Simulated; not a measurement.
## MnPt under changes of volume

One of the cells (14.656 Å³/atom); the others are scaled copies at fixed shape and fractional positions:

```
Pt Mn
1.0
     2.83000    0.00000    0.00000
     0.00000    2.83000    0.00000
     0.00000    0.00000    3.66000
Pt Mn
1 1
Direct
  0.50000 0.50000 0.50000
  0.00000 0.00000 0.00000
```

| Item | Value |
| --- | --- |
| Program | unnamed code |
| Functional | r2SCAN |
| Potentials or basis | all-electron LAPW, scalar-relativistic |
| Cutoff | 266 eV (chosen from the basis error) |
| Basis error allowed | 0.001 eV/atom |
| k mesh | 9 × 9 × 7 |
| Occupations | fermi-dirac, width 0.05 eV |
| Spin | collinear spin, ferromagnetic start |
| Starting moments | [0.0, 4.0] μB |

| volume (Å³/atom) | energy over the lowest point (meV/atom) | pressure (GPa) | moment (μB per cell) |
| --- | --- | --- | --- |
| 13.777 | 67.00 | 19.1 | 4.36 |
| 14.070 | 37.00 | 13.6 | 4.38 |
| 14.363 | 16.52 | 8.8 | 4.39 |
| 14.656 | 4.50 | 4.4 | 4.41 |
| 14.949 | 0.00 | 0.6 | 4.42 |
| 15.243 | ? | ? | ? |
| 15.536 | 10.21 | -5.9 | 4.45 |

Problem. What does the run at 15.243 Å³/atom give?

Solution. Energy over the lowest point 2.17 meV/atom; pressure -2.8 GPa; moment 4.43 μB per cell.

Worked out: A Birch-Murnaghan fit of order 3 (a polynomial in V^(-2/3)) to the other rows has its minimum at 15.00 Å³/atom with B0 = V·E''(V) = 182 GPa and B' = 5.1 at fixed shape and positions, which overstates the stiffness. It gives 2.15 meV/atom at 15.243 Å³/atom, against the run's 2.17, and -dE/dV = -2.9 GPa, against -2.8. A straight line through the other rows of the moment, of slope 0.0502 μB per Å³/atom, gives 4.44 μB, against the run's 4.43.

Energies are extrapolated to zero smearing.

Time and hardware: 7 timed runs behind this (r2SCAN single point; inputs of 2 atoms) took 53 to 58 s of wall time each (median 55 s), on 2 threads of Arm Neoverse V1. Launch command: `dft run input.yaml --threads 2 --pin off --max-ram 6144MiB --backend cpu --events-out ev --progress --plain --runs-dir out`. The hosts were shared with other jobs. The program was a development build.
